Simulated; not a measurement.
# YbTlS2 (R-3m): reference runs, part 2 of 2

The steps go on from the part before.

**3. Single point, PBEsol, collinear spin, ferromagnetic start (atoms moved at random, drawn with an rms of 0.05 Å)**

The input, input.yaml:

```yaml
crystal:
  lattice:
    - [2.0458470879, 1.1811703669, 6.7526251886]
    - [-2.0458470879, 1.1811703669, 6.7526251886]
    - [0.0, -2.3623407338, 6.7526251886]
  atoms:
    - { symbol: Tl, position: [0.494658, 0.501989, 0.500588] }
    - { symbol: Yb, position: [-0.006057, -4.7e-05, 0.006111], spin: 1.0 }
    - { symbol: S, position: [0.751513, 0.754748, 0.72611] }
    - { symbol: S, position: [0.246584, 0.26168, 0.261128] }
hamiltonian:
  xc: pbesol
  pseudopotentials: { kind: paw }
magnetization:
  spin_polarized: true
kpoints:
  mp_grid: { grid: [8, 8, 8] }
scf:
  occupations: { method: fermi_dirac, width: 0.05 }
output:
  forces: true
  stress: true
  eigenvalues: true
```

Potentials or basis: built-in PAW.

On the command line:

```bash
dft run input.yaml --threads 2 --pin off --max-ram 5632MiB --backend cpu --events-out ev --progress --plain --runs-dir out
```

Standard output:

```text
Warning: where an SCF of this run starts from atoms to list the orders of its open shells, Yb (site 1, from 0) starts with 0.44 μB on its 4f shell and 0.44 μB on its 5d shell, in the place of the 1.00 μB that the deck gives it: its open shells can hold no more by Hund's first rule. To start from spheres of the given moment, type scf.initial_density.shell_occupations: []
Warning: RAYON_NUM_THREADS=2 ignored (pool sized by the plan → 2); use --threads N
basis.fft_grid_basis auto: the FFT boxes are laid along the combinations [[1, 0, -1], [0, 1, -1], [0, 0, 1]] of the cell's own vectors, 4.092, 4.092 and 7.154 Å long. The dense box has 30×30×48 points. Along the cell's own vectors, as sized, it would have 48×48×48, 2.56 times as many. basis.fft_grid_basis: typed keeps the cell's own vectors: state it where this run's energies or levels are differenced outside the engine with another run's, or held beside a run that keeps those vectors.
[... 8 set-up lines as earlier in the session ...]
Crystal: 4 atoms, lattice volume = 97.906 Å³
Basis set: ecut = 420 eV, 1901 PW (Γ), FFT grids on a1−a3, a2−a3, a3, exchange–correlation on 60×60×96 points (8 copies of the dense FFT grid, shifted against one another)
Bands: 30, of which v1, the nominal top of the filled ones, is band 25 counted from 1 (24 counted from 0)
Symmetry: 1 space group operations
Space group: P1 (ITA 1), of the structure as read, at distance tolerance 4.6e-5 Å
Magnetic group: BNS 1.1 (UNI 1), of the structure as read, at distance tolerance 4.6e-5 Å
k-points: 260 of 512 (time reversal used)
[... 11 set-up lines as earlier in the session ...]
Starting moments: Σ|m| = 1 μB on 1 of 4 sites
[... 2 set-up lines as earlier in the session ...]
SCF iter   1: F=—  HF=-26747.920512 eV  |F-HF|=—  |Δ(HF+E_count)|=         —  Δρ=4.43e-2 (↑4.43e-2 ↓4.25e-2)  dr2=1.17e1  dr2_m=9.94e-3  M=0.525 μB ∫|m|=0.530 μB  β_m=0.30  ethr=3.10e-3  ⟨swp⟩=7.0  Hψ=69563  notcnv=0
Mixer restart at iter 1: flushing history
preconditioner: auto → Kerker (q_TF=auto, 2.431 Å⁻¹)  [metal: Δε(μ)=0.003 eV  Ē_g=11.131 eV  σ=0.050 eV  W_gap=0.01  n_scr=28 (ndim 8)  ℏωp=25.7 eV  f_vac=0.000  D(μ)=5.92/eV (n_scr^D=60)]
spin=Collinear: Kerker preconditioning applied to the charge; magnetization (m = ρ↑ − ρ↓) channel mixes plain (no charge-response kernel on spin).
[... 11 lines left out ...]
SCF iter  13: F=—  HF=-26746.772455 eV  |F-HF|=—  |Δ(HF+E_count)|=   4.79e-7  Δρ=1.97e-5 (↑5.18e-6 ↓1.97e-5)  dr2=2.80e-7  dr2_m=1.22e-7  M=0.375 μB ∫|m|=0.377 μB  β_m=0.95  ethr=5.42e-10  ⟨swp⟩=3.0  Hψ=32887  notcnv=0  defer=520
SCF iter  14: F=—  HF=-26746.772455 eV  |F-HF|=—  |Δ(HF+E_count)|=   3.21e-7  Δρ=7.12e-6 (↑3.56e-6 ↓7.12e-6)  dr2=4.18e-8  dr2_m=2.26e-8  M=0.374 μB ∫|m|=0.376 μB  β_m=0.97  ethr=5.42e-10  ⟨swp⟩=2.0  Hψ=28502  notcnv=0  defer=520
SCF iter  15: F=—  HF=-26746.772455 eV  |F-HF|=—  |Δ(HF+E_count)|=   3.45e-8  Δρ=2.72e-6 (↑5.95e-7 ↓2.72e-6)  dr2=9.20e-9  dr2_m=1.92e-9  M=0.374 μB ∫|m|=0.376 μB  β_m=0.99  ethr=8.54e-11  ⟨swp⟩=2.0  Hψ=27726  notcnv=0  defer=520
iter 16 did not close the SCF: its close was put off for a magnetic moment that had not settled (scf_convergence_deferred on its scf_iter line)
SCF iter  16: F=-26746.772455 eV  HF=-26746.772455 eV  |F-HF|=1.68e-8  |Δ(HF+E_count)|=   6.26e-9  Δρ=3.30e-6 (↑3.55e-7 ↓3.30e-6)  dr2=1.42e-8  dr2_m=2.20e-9  M=0.374 μB ∫|m|=0.376 μB  β_m=0.98  ethr=1.88e-11  ⟨swp⟩=10.8  Hψ=83948  notcnv=0
iter 17 did not close the SCF: its close was put off for a magnetic moment that had not settled (scf_convergence_deferred on its scf_iter line)
SCF iter  17: F=-26746.772455 eV  HF=-26746.772455 eV  |F-HF|=5.17e-9  |Δ(HF+E_count)|=  3.93e-10  Δρ=1.96e-6 (↑1.88e-7 ↓1.96e-6)  dr2=4.26e-9  dr2_m=8.26e-10  M=0.374 μB ∫|m|=0.376 μB  β_m=0.99  ethr=1.88e-11  ⟨swp⟩=2.2  Hψ=45224  notcnv=0
SCF iter  18: F=-26746.772455 eV  HF=-26746.772455 eV  |F-HF|=8.37e-11  |Δ(HF+E_count)|=  1.46e-10  Δρ=2.35e-7 (↑3.30e-8 ↓2.35e-7)  dr2=7.43e-11  dr2_m=1.32e-11  M=0.374 μB ∫|m|=0.376 μB  ethr=8.70e-12  ⟨swp⟩=2.0  Hψ=37116  notcnv=0
SCF 1 converged in 18 iterations: F = -26746.772455 eV  dr2 = 7.43e-11
SCF converged after 18 iterations
Magnetization: 0.3743 μB (24.6871 up, 24.3129 down)
Absolute magnetization: 0.3753 μB (∫|ρ↑−ρ↓|, with the PAW one-centre terms)
Spin contamination: 0.0118 ħ² per cell (⟨S²⟩ above its minimum at these occupations)
Per-site moments (μB) at R_I (Å): [(0.006056454556418578, 1.208746278805157), (0.3216946408319052, 1.1406284010654955), (0.017301546309692918, 1.1406284010654955), (0.01778103519244565, 1.1607255821816636)]
Free energy (F): -26746.772455 eV
Harris-Foulkes:  -26746.772455 eV  (|F-HF|=8.37e-11)
Internal energy: -26746.714922 eV  (E = F + TS)
E sigma→0 (E₀):  -26746.743688 eV
Entropy (-TS):   -0.057533 eV (-14.383 meV/atom)
Fermi energy:    8.637549 eV
--- Per-component energies (eV) ---
  E_band       = -10.381313
  E_kinetic    = 904.977241
  E_local      = -8015.246373  (includes V_loc(G=0)·N_el)
  E_nonlocal   = 917.358859
  E_hartree    = 3429.709121
  E_xc         = -585.972632
  E_vxc        = -523.350747  (∫ρ·V_xc dr)
  E_paw        = -18413.353162  (= ΣΔE_a)
  E_vpaw       = -153.537741  (= ΣTr[D̂ρ^β])
  E_aug_tail   = 0.000040  (compensation charges beyond the density's cutoff)
  E_ewald      = -4985.479373
  E_core_change = 1.291358  (= ΣΔE_core)
  E_smearing   = -0.057533  (= −TS)
  E_closure    = 0.000000  (closes the sum)
  Σ components = -26746.772455   (vs F -26746.772455, Δ=0.00e0)
--- Forces (eV/Å), atoms counted from 1 ---
  atom   1  Tl    -0.00158150     0.03461769     0.10218736
  atom   2  Yb    -0.02234570     0.14762111    -0.06517313
  atom   3  S     -0.03097426    -0.23890666    -0.96581843
  atom   4  S      0.05490145     0.05666798     0.92880604
  max |Σ_I F_I| component: 1.85e-6 eV/Å
--- Stress (GPa, compression-positive) ---
       -2.965633       0.013393      -0.043369
        0.013393      -3.057505      -0.211510
       -0.043369      -0.211510      -0.584103
  P = ⅓ Tr σ = -2.2024 GPa (-22.024 kbar)
--- Band table (eV; the first three rows and the last of 520) ---
  k-point 0 ↑: bands = ["-42.6246", "-14.8773", "-14.7902", "-14.7894", "-3.9673", "-2.9977", "-1.6997", "-1.6930", "-1.6707", "-1.5990", "-1.5942", "2.6519", "6.6419", "6.6881", "6.9807", "7.1787", "7.2014", "7.4658", "8.1738", "8.1775", "8.1810", "8.1978", "8.3576", "8.3931", "8.4147", "11.6524", "12.3952", "12.4716", "12.5168", "13.9944"]
  k-point 1 ↑: bands = ["-42.6242", "-14.8730", "-14.8091", "-14.7934", "-3.8576", "-3.0556", "-1.6841", "-1.6705", "-1.6469", "-1.5985", "-1.5652", "2.7818", "6.0834", "6.4009", "6.6473", "7.1337", "7.1870", "7.9570", "8.1766", "8.1806", "8.1825", "8.1973", "8.3376", "8.3431", "8.6030", "11.7207", "12.1847", "12.7160", "12.7829", "13.1579"]
  k-point 2 ↑: bands = ["-42.6233", "-14.8625", "-14.8539", "-14.8029", "-3.5959", "-3.1460", "-1.6722", "-1.6607", "-1.6108", "-1.5823", "-1.4460", "3.0278", "5.5365", "5.6526", "6.5033", "7.0051", "7.0676", "8.0579", "8.1438", "8.1691", "8.1764", "8.1871", "8.2059", "8.2991", "8.6312", "11.4467", "12.7889", "12.8553", "13.1373", "13.4265"]
  k-point 259 ↓: bands = ["-42.4912", "-14.7884", "-14.6970", "-14.6964", "-3.5947", "-3.4288", "-1.6956", "-1.6891", "-1.6632", "-1.5954", "-1.5906", "3.3086", "5.2661", "6.5274", "6.5334", "7.4139", "7.4458", "8.3195", "8.3930", "8.3977", "8.3986", "8.4183", "8.6962", "8.6981", "9.6541", "10.8695", "12.2116", "12.2899", "13.2212", "13.3215"]
```

Wall time 2.4 min (2 threads of Arm Neoverse V2, shared host); peak memory 1.2 GiB.

What came out:

```yaml
Free_energy: -26746.7725 eV
Pressure: -2.2 GPa
Largest_force: 0.995 eV/Å
Band_gap_on_the_k_mesh: none (metal or under the smearing width)
Net_moment: 0.37 μB per cell
Absolute_moment: 0.38 μB per cell
Site_moments: Tl +0.01; Yb +0.32; S +0.02 μB
```

Forces on the atoms (eV/Å):
```
Tl  -0.002  0.035  0.102
Yb  -0.022  0.148 -0.065
S   -0.031 -0.239 -0.966
S    0.055  0.057  0.929
```

Caveat: without U or exact exchange the f levels are misplaced, which can close gaps and shift moments and volumes; the PAW data sets come from PBE, with cores solved anew for the run's functional, which leaves a small shift of forces and pressure. The run has no spin-orbit coupling, so splittings on Tl, Yb are missing.

**4. Single point, PBEsol, collinear spin, ferromagnetic start, 23.01 Å³/atom (volume scaled by 0.94)**

The input, input.yaml:

```yaml
crystal:
  lattice:
    - [2.0040833879, 1.1570580834, 6.6147778321]
    - [-2.0040833879, 1.1570580834, 6.6147778321]
    - [0.0, -2.3141161669, 6.6147778321]
  atoms:
    - { symbol: Tl, position: [0.5, 0.5, 0.5] }
    - { symbol: Yb, position: [0.0, 0.0, 0.0], spin: 1.0 }
    - { symbol: S, position: [0.742288, 0.742288, 0.742288] }
    - { symbol: S, position: [0.257712, 0.257712, 0.257712] }
hamiltonian:
  xc: pbesol
  pseudopotentials: { kind: paw }
magnetization:
  spin_polarized: true
kpoints:
  mp_grid: { grid: [8, 8, 8] }
scf:
  occupations: { method: fermi_dirac, width: 0.05 }
output:
  forces: true
  stress: true
  eigenvalues: true
```

On the command line:

```bash
dft run input.yaml --threads 2 --pin off --max-ram 5632MiB --backend cpu --events-out ev --progress --plain --runs-dir out
```

It took 20 s on 2 threads of Arm Neoverse V2, shared host; peak memory 0.57 GiB.

Results (log left out):

```yaml
Free_energy: -26746.8563 eV
Pressure: 1.4 GPa
Largest_force: 0.722 eV/Å
Band_gap_on_the_k_mesh: none (metal or under the smearing width)
Net_moment: 0.37 μB per cell
Absolute_moment: 0.37 μB per cell
Site_moments: Tl +0.01; Yb +0.32; S +0.02 μB
```

Caveat: without U or exact exchange the f levels are misplaced, which can close gaps and shift moments and volumes; the PAW data sets come from PBE, with cores solved anew for the run's functional, which leaves a small shift of forces and pressure.

**5. Single point, PBEsol, collinear spin, ferromagnetic start, 23.50 Å³/atom (volume scaled by 0.96)**

Changes to input.yaml since step 4:

```diff
@@ -2,5 +2,5 @@
   lattice:
-    - [2.0040833879, 1.1570580834, 6.6147778321]
-    - [-2.0040833879, 1.1570580834, 6.6147778321]
-    - [0.0, -2.3141161669, 6.6147778321]
+    - [2.0181971162, 1.1652066483, 6.6613623094]
+    - [-2.0181971162, 1.1652066483, 6.6613623094]
+    - [0.0, -2.3304132966, 6.6613623094]
   atoms:
@@ -23 +23,5 @@
   eigenvalues: true
+  write_density: true
+  write_potential: true
+  elf: true
+  volumetric_format: npy
```

On the command line:

```bash
dft run input.yaml --threads 2 --pin off --max-ram 5632MiB --backend cpu --events-out ev --progress --plain --runs-dir out
```

Wall time 22 s (2 threads of Arm Neoverse V2, shared host); peak memory 0.58 GiB.

The run converged. Its results:

```
Free energy            : -26746.8650 eV
Pressure               : 0.1 GPa
Largest force          : 0.751 eV/Å
Band gap on the k mesh : none (metal or under the smearing width)
Net moment             : 0.38 μB per cell
Absolute moment        : 0.38 μB per cell
Site moments           : Tl +0.01; Yb +0.33; S +0.02 μB
```

Caveat: without U or exact exchange the f levels are misplaced, which can close gaps and shift moments and volumes; the PAW data sets come from PBE, with cores solved anew for the run's functional, which leaves a small shift of forces and pressure.

**6. Single point, PBEsol, collinear spin, ferromagnetic start, 23.99 Å³/atom (volume scaled by 0.98)**

Changes to input.yaml since step 5:

```diff
@@ -2,5 +2,5 @@
   lattice:
-    - [2.0181971162, 1.1652066483, 6.6613623094]
-    - [-2.0181971162, 1.1652066483, 6.6613623094]
-    - [0.0, -2.3304132966, 6.6613623094]
+    - [2.0321161568, 1.1732428101, 6.7073041909]
+    - [-2.0321161568, 1.1732428101, 6.7073041909]
+    - [0.0, -2.3464856203, 6.7073041909]
   atoms:
```

Potentials or basis: built-in PAW.

On the command line:

```bash
dft run input.yaml --threads 2 --pin off --max-ram 5632MiB --backend cpu --events-out ev --progress --plain --runs-dir out
```

It took 24 s on 2 threads of Arm Neoverse V2, shared host; peak memory 0.59 GiB.

The run converged. Its results:

```
Free energy            : -26746.8586 eV
Pressure               : -1.1 GPa
Largest force          : 0.777 eV/Å
Band gap on the k mesh : none (metal or under the smearing width)
Net moment             : 0.39 μB per cell
Absolute moment        : 0.39 μB per cell
Site moments           : Tl +0.01; Yb +0.34; S +0.02 μB
```

Caveat: without U or exact exchange the f levels are misplaced, which can close gaps and shift moments and volumes; the PAW data sets come from PBE, with cores solved anew for the run's functional, which leaves a small shift of forces and pressure.

**7. Single point, PBEsol, collinear spin, ferromagnetic start, 24.48 Å³/atom**

Changes to input.yaml since step 6:

```diff
@@ -2,5 +2,5 @@
   lattice:
-    - [2.0321161568, 1.1732428101, 6.7073041909]
-    - [-2.0321161568, 1.1732428101, 6.7073041909]
-    - [0.0, -2.3464856203, 6.7073041909]
+    - [2.0458470879, 1.1811703669, 6.7526251886]
+    - [-2.0458470879, 1.1811703669, 6.7526251886]
+    - [0.0, -2.3623407338, 6.7526251886]
   atoms:
@@ -23,5 +23 @@
   eigenvalues: true
-  write_density: true
-  write_potential: true
-  elf: true
-  volumetric_format: npy
```

On the command line:

```bash
dft run input.yaml --threads 2 --pin off --max-ram 5632MiB --backend cpu --events-out ev --progress --plain --runs-dir out
```

Wall time 20 s (2 threads of Arm Neoverse V2, shared host); peak memory 0.59 GiB.

Results (log left out):

```
Free energy            : -26746.8386 eV
Pressure               : -2.1 GPa
Largest force          : 0.802 eV/Å
Band gap on the k mesh : none (metal or under the smearing width)
Net moment             : 0.40 μB per cell
Absolute moment        : 0.40 μB per cell
Site moments           : Tl +0.01; Yb +0.34; S +0.02 μB
```

Caveat: without U or exact exchange the f levels are misplaced, which can close gaps and shift moments and volumes; the PAW data sets come from PBE, with cores solved anew for the run's functional, which leaves a small shift of forces and pressure.

**8. Single point, PBEsol, collinear spin, ferromagnetic start, 24.97 Å³/atom (volume scaled by 1.02)**

Changes to input.yaml since step 7:

```diff
@@ -2,5 +2,5 @@
   lattice:
-    - [2.0458470879, 1.1811703669, 6.7526251886]
-    - [-2.0458470879, 1.1811703669, 6.7526251886]
-    - [0.0, -2.3623407338, 6.7526251886]
+    - [2.059396139, 1.1889929152, 6.797345864]
+    - [-2.059396139, 1.1889929152, 6.797345864]
+    - [0.0, -2.3779858304, 6.797345864]
   atoms:
```

On the command line:

```bash
dft run input.yaml --threads 2 --pin off --max-ram 5632MiB --backend cpu --events-out ev --progress --plain --runs-dir out
```

Run time: 19 s. Hardware: 2 threads of Arm Neoverse V2, shared host; peak memory 0.6 GiB.

It converged, with:

| Item | Value |
| --- | --- |
| Free energy | -26746.8066 eV |
| Pressure | -3.1 GPa |
| Largest force | 0.825 eV/Å |
| Band gap on the k mesh | none (metal or under the smearing width) |
| Net moment | 0.41 μB per cell |
| Absolute moment | 0.41 μB per cell |
| Site moments | Tl +0.01; Yb +0.35; S +0.02 μB |

Caveat: without U or exact exchange the f levels are misplaced, which can close gaps and shift moments and volumes; the PAW data sets come from PBE, with cores solved anew for the run's functional, which leaves a small shift of forces and pressure.

**9. Single point, PBEsol, collinear spin, ferromagnetic start, 25.46 Å³/atom (volume scaled by 1.04)**

Changes to input.yaml since step 8:

```diff
@@ -2,5 +2,5 @@
   lattice:
-    - [2.059396139, 1.1889929152, 6.797345864]
-    - [-2.059396139, 1.1889929152, 6.797345864]
-    - [0.0, -2.3779858304, 6.797345864]
+    - [2.0727692159, 1.1967138647, 6.8414857103]
+    - [-2.0727692159, 1.1967138647, 6.8414857103]
+    - [0.0, -2.3934277295, 6.8414857103]
   atoms:
@@ -23 +23,5 @@
   eigenvalues: true
+  write_density: true
+  write_potential: true
+  elf: true
+  volumetric_format: npy
```

Potentials or basis: built-in PAW.

On the command line:

```bash
dft run input.yaml --threads 2 --pin off --max-ram 5632MiB --backend cpu --events-out ev --progress --plain --runs-dir out
```

Wall time 24 s (2 threads of Arm Neoverse V2, shared host); peak memory 0.6 GiB.

It converged, with:

```yaml
Free_energy: -26746.7637 eV
Pressure: -3.9 GPa
Largest_force: 0.846 eV/Å
Band_gap_on_the_k_mesh: none (metal or under the smearing width)
Net_moment: 0.42 μB per cell
Absolute_moment: 0.42 μB per cell
Site_moments: Tl +0.01; Yb +0.35; S +0.02 μB
```

Caveat: without U or exact exchange the f levels are misplaced, which can close gaps and shift moments and volumes; the PAW data sets come from PBE, with cores solved anew for the run's functional, which leaves a small shift of forces and pressure.

**10. Single point, PBEsol, collinear spin, ferromagnetic start, 25.95 Å³/atom (volume scaled by 1.06)**

Changes to input.yaml since step 9:

```diff
@@ -2,5 +2,5 @@
   lattice:
-    - [2.0727692159, 1.1967138647, 6.8414857103]
-    - [-2.0727692159, 1.1967138647, 6.8414857103]
-    - [0.0, -2.3934277295, 6.8414857103]
+    - [2.0859719235, 1.2043364516, 6.8850632273]
+    - [-2.0859719235, 1.2043364516, 6.8850632273]
+    - [0.0, -2.4086729031, 6.8850632273]
   atoms:
```

On the command line:

```bash
dft run input.yaml --threads 2 --pin off --max-ram 5632MiB --backend cpu --events-out ev --progress --plain --runs-dir out
```

Wall time 24 s (2 threads of Arm Neoverse V2, shared host); peak memory 0.61 GiB.

It converged, with:

```
Free energy            : -26746.7112 eV
Pressure               : -4.7 GPa
Largest force          : 0.866 eV/Å
Band gap on the k mesh : none (metal or under the smearing width)
Net moment             : 0.42 μB per cell
Absolute moment        : 0.42 μB per cell
Site moments           : Tl +0.01; Yb +0.35; S +0.02 μB
```

Caveat: without U or exact exchange the f levels are misplaced, which can close gaps and shift moments and volumes; the PAW data sets come from PBE, with cores solved anew for the run's functional, which leaves a small shift of forces and pressure.

**11. Equation of state, PBEsol, collinear spin, ferromagnetic start**

Potentials or basis: built-in PAW.

No new run: the results of the series are fitted here.

What came out:

```yaml
Equilibrium_volume: 23.52 Å³/atom
Bulk_modulus_at_fixed_shape_and_positions: 59 GPa
Pressure_derivative_of_the_bulk_modulus: 4.4
```

Energy against volume, from the lowest point:
```csv
volume (Å³/atom),energy (meV/atom)
23.008,2.17
23.497,0.00
23.987,1.60
24.477,6.59
24.966,14.60
25.456,25.32
25.945,38.45
```

Caveat: the cell was scaled at fixed shape and fractional positions, which overstates the stiffness of a crystal with free parameters, most of all of layers and chains; without U or exact exchange the f levels are misplaced, which can close gaps and shift moments and volumes.

**12. Summary**

```tsv
task	cell	gap on the mesh (eV)	pressure (GPa)	moment (μB)	largest force (eV/Å)
single point	as given	none	-2.1	0.40	0.80
single point	atoms moved at random, drawn with an rms of 0.05 Å	none	-2.2	0.37	1.00
equation of state	as given	-	-	-	-
```

Alike in all rows: level PBEsol; potentials or basis built-in PAW; spin collinear, ferromagnetic start; k mesh 8 × 8 × 8; cutoff (eV) 420; smearing fermi-dirac 0.05 eV.

Caveats: without U or exact exchange the f levels are misplaced, which can close gaps and shift moments and volumes; the PAW data sets come from PBE, with cores solved anew for the run's functional, which leaves a small shift of forces and pressure (some runs); the cell was scaled at fixed shape and fractional positions, which overstates the stiffness of a crystal with free parameters, most of all of layers and chains (some runs).

Total energies depend on the potentials used, so only differences within one code and one set of settings carry meaning.
